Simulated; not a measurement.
A surface is cut from this relaxed crystal of MgTl:

```
CELL_PARAMETERS angstrom
3.69361 0.00000 0.00000
0.00000 3.69361 0.00000
0.00000 0.00000 3.69361
ATOMIC_POSITIONS crystal
Mg 0.00000 0.00000 0.00000
Tl 0.50000 0.50000 0.50000
```

Miller indices refer to the conventional cell of Pm-3m (No. 221), a = 3.694 Å, b = 3.694 Å, c = 3.694 Å, α = 90.00°, β = 90.00°, γ = 90.00°.

The (110) slab of 4 planes, 7.8 Å thick with 15 Å of vacuum as cut; outer planes MgTl (top) and MgTl (bottom).

Method: DFT PBE, scalar-relativistic, plane waves, PAW. Cutoff 420 eV; k points 9×7×1 on the computed 8-atom cell (Γ-centred); Gaussian smearing, width 0.10 eV; no spin polarisation. A dipole correction removes the field between periodic images along c.

With the atoms at the bulk's places:

* Surface energy (mean of both faces): 0.39 J/m²
* Work function: 3.76 eV

Task: What changes when all atoms relax?

Result: The energy falls by 0.019 J/m² a face, and the largest move is 0.20 Å.

```yaml
Surface_energy_mean_of_both_faces: 0.38 J/m²
Work_function: 3.79 eV
```

```tsv
plane (bottom to top)	atoms	spacing to next, bulk (Å)	relaxed (Å)	change (%)	rumpling (Å)
1	MgTl	2.612	2.661	+1.9	0.282
2	MgTl	2.612	2.631	+0.8	0.110
3	MgTl	2.612	2.661	+1.9	0.110
4	MgTl				0.282
```

Slabs this thin can still miss converged surface energies by a few hundredths of a J/m² and work functions by about a tenth of an eV.

Spin-orbit coupling is left out, which matters for the bands of heavy elements.

γ = (E_slab − N·E_bulk)/2A = 0.905 eV / (2 × 19.29 Å²) = 23.4 meV/Å² = 0.38 J/m², with N = 8 atoms. The cut crosses 4 bonds a cell (neighbours within 10 % of the shortest distances), so each costs 0.23 eV on this count. The top plane, flat in the bulk, buckles with Tl 0.28 Å above Mg.

Relaxation mainly buckles the MgTl(110) surface rather than shifting whole planes: Tl moves outward and Mg inward, so the 1.9 % expansion of the outer spacing is the average of two opposing displacements. Mg is the more electropositive partner and gives up charge to Tl. The buckling therefore probably reflects the larger, electron-rich Tl relieving its crowding towards the vacuum, while Mg sinks to recover electron density and contact with Tl below. The Tl 6s electrons, which take little part in bonding, may favour the outward position.

The distortion gains only 0.019 J/m² a face, which points to a soft surface potential, and the low surface energy fits weak, delocalised sp bonding. Raising negatively charged Tl above Mg should increase the work function, yet it hardly changes, which suggests that metallic screening largely cancels the added dipole. Because the second plane also rumples by 0.110 Å and no plane remains bulk-like, the slab doesn't show how deep the buckling would reach into a thick crystal.

Wall time of the runs, where recorded: PBE cell relaxation (2 atoms), 5.5 s; PBE single point (2 runs, 2 to 8 atoms), 3.4 to 21 s each; PBE relaxation (8 atoms), 77 s. They ran on 2 threads of AMD EPYC 7R43 (Zen 3). Launch command: `dft run input.yaml --threads 2 --pin off --max-ram 5632MiB --backend cpu --events-out ev --progress --plain --runs-dir out`. This isn't a like-for-like benchmark. The hosts were shared, and the program was a development build.
